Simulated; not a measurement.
**ZrHg3 under changes of volume**

One of the cells (20.795 Å³/atom); the others are scaled copies at fixed shape and fractional positions:

```
CELL_PARAMETERS angstrom
4.36520 0.00000 0.00000
0.00000 4.36520 0.00000
0.00000 0.00000 4.36520
ATOMIC_POSITIONS crystal
Hg 0.50000 0.50000 0.00000
Hg 0.50000 0.00000 0.50000
Hg 0.00000 0.50000 0.50000
Zr 0.00000 0.00000 0.00000
```

```yaml
Program: an electronic-structure code
Functional: PBE
Potentials_or_basis: built-in PAW
Cutoff: "420 eV (not typed: the program's choice for these potentials)"
k_mesh: 6 × 6 × 6
Occupations: fermi-dirac, width 0.05 eV
Spin: no spin polarisation
```

```csv
volume (Å³/atom),energy over the lowest point (meV/atom),pressure (GPa)
19.547,89.88,13.5
19.963,?,?
20.379,35.57,7.8
20.795,18.64,5.4
21.211,7.51,3.3
21.626,1.48,1.4
22.042,0.00,-0.2
```

Task: What does the run at 19.963 Å³/atom give?

Result: Energy over the lowest point 59.04 meV/atom; pressure 10.4 GPa.

Worked out: A Birch-Murnaghan fit of order 3 (a polynomial in V^(-2/3)) to the other rows has its minimum at 21.98 Å³/atom with B0 = V·E''(V) = 83 GPa and B' = 5.4. It gives 59.03 meV/atom at 19.963 Å³/atom, against the run's 59.04, and -dE/dV = 10.4 GPa, against 10.4.

Energies are extrapolated to zero smearing.

Timing: 7 timed runs behind this (PBE single point; inputs of 4 atoms) needed 1.9 to 2.7 s of wall time each (median 2 s), on 2 threads of Arm Neoverse V1. Launch command: `dft run input.yaml --threads 2 --pin off --max-ram 5120MiB --backend cpu --events-out ev --progress --plain --runs-dir out`. The hosts were shared with other jobs. The program was a development build.
